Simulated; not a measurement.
## Which way does AlN + GaP ⇌ AlP + GaN run?

Plane-wave DFT with scalar-relativistic PAW potentials, cutoff 420 eV, Γ-centred meshes chosen by cell and gap, Gaussian smearing with energies taken to zero width. Every cell was relaxed (cell and atoms) in a run of its own, within the symmetry of its start. Functional: PBE+D3(BJ).

Total energies hold large constants for each element; a whole number of eV per atom of each element is taken off below, which cancels in a balanced reaction.

| compound | lowest structure computed | structures tried | V (Å³/atom) | gap on mesh (eV) | E (eV per formula unit, common shift removed) |
| --- | --- | --- | --- | --- | --- |
| AlN | P6_3mc | 2 | 10.42 | 4.21 | -2.7864 |
| GaP | F-43m | 3 | 20.19 | 1.59 | -1.1835 |
| AlP | F-43m | 3 | 20.26 | 1.57 | -1.0523 |
| GaN | P6_3mc | 2 | 11.52 | 1.84 | -1.4172 |

Q: Work out the reaction energy at 0 K.

A: ΔE = E(AlP) + E(GaN) − E(AlN) − E(GaP) = 1.500 eV, or 145 kJ per mole of reaction (375 meV/atom). The left side is lower: Al takes N and Ga takes P. Pauling's electronegativities (Al 1.61, Ga 1.81; N 3.04, P 2.19) would pair Al with N, the most ionic bond; the result follows that. All four are computed as solids; where they are solids at ordinary conditions entropy changes little. A lower structure that wasn't tried would shift the value, and mixed crystals may lie lower than either side.

Timing: 4 timed runs behind this (PBE+D3(BJ) cell relaxation; inputs of 2 to 4 atoms) took 2.4 to 16 s of wall time each, on 1 to 8 threads of various AMD EPYC, Arm Neoverse and Intel Xeon processors. Launch command of the longest: `dft run input.yaml --threads 1 --pin off --max-ram 2560MiB --backend cpu --events-out ev --progress --plain --runs-dir out`. The hosts were shared with other jobs. The program was a development build.
